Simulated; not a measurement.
Crystal: EuCd2P2.

```
CELL_PARAMETERS angstrom
4.33973 0.00000 0.00000
-2.16986 3.75832 0.00000
0.00000 0.00000 7.13262
ATOMIC_POSITIONS crystal
Eu 0.00000 0.00000 0.00000
Cd 0.33333 0.66667 0.63841
Cd 0.66667 0.33333 0.36159
P 0.33333 0.66667 0.24703
P 0.66667 0.33333 0.75297
```

The cell is a database's computed one.

* Program: an electronic-structure code
* Task: relaxation of cell and atoms
* Functional: PBEsol
* Potentials or basis: built-in PAW
* Cutoff: 420 eV (not typed: the program's choice for these potentials)
* k mesh: 7 × 7 × 4
* Occupations: fermi-dirac, width 0.05 eV
* Spin: collinear spin, ferromagnetic start
* Starting moments: [7.0, 0.0, 0.0, 0.0, 0.0] μB

At the start: volume 23.27 Å³/atom.

Q: Where does the relaxation end?

A: It ends after 5 steps and the volume is 22.01 Å³/atom (-5.4 %); space group P-3m1 (No. 164, to 0.05 Å); moment 6.99 μB per cell.

The path:
```csv
step,energy change (eV),largest force (eV/Å),volume (Å³)
1,0.0000,0.0643,116.33
2,-0.0577,0.1007,107.86
3,-0.0676,0.0230,110.30
4,-0.0679,0.0065,110.07
5,-0.0660,0.0066,110.07
```

Final structure:
```
Eu Cd P
1.0
     4.28548    0.00000    0.00000
    -2.14274    3.71134    0.00000
     0.00000    0.00000    6.92060
Eu Cd P
1 2 2
Direct
  0.00000 0.00000 0.00000
  0.33333 0.66667 0.63951
  0.66667 0.33333 0.36049
  0.33333 0.66667 0.24143
  0.66667 0.33333 0.75857
```

Caveat: the plane-wave basis is chosen anew once the cell has moved, so the energies of steps on either side of that aren't comparable; a cell with one magnetic atom can't hold antiferromagnetic order, which such compounds often take; without U or exact exchange the f levels are misplaced, which can close gaps and shift moments and volumes; the PAW data sets come from PBE, with cores solved anew for the run's functional, which leaves a small shift of forces and pressure.

Run time: the PBEsol cell relaxation behind this (5 atoms in its input) took 30 s of wall time on 2 threads of Intel Xeon Platinum 8559C (Emerald Rapids), with a peak memory of 0.61 GiB. Command: `dft run input.yaml --threads 2 --pin off --max-ram 5632MiB --backend cpu --events-out ev --progress --plain --runs-dir out`. The host was shared, and the program was a development build.
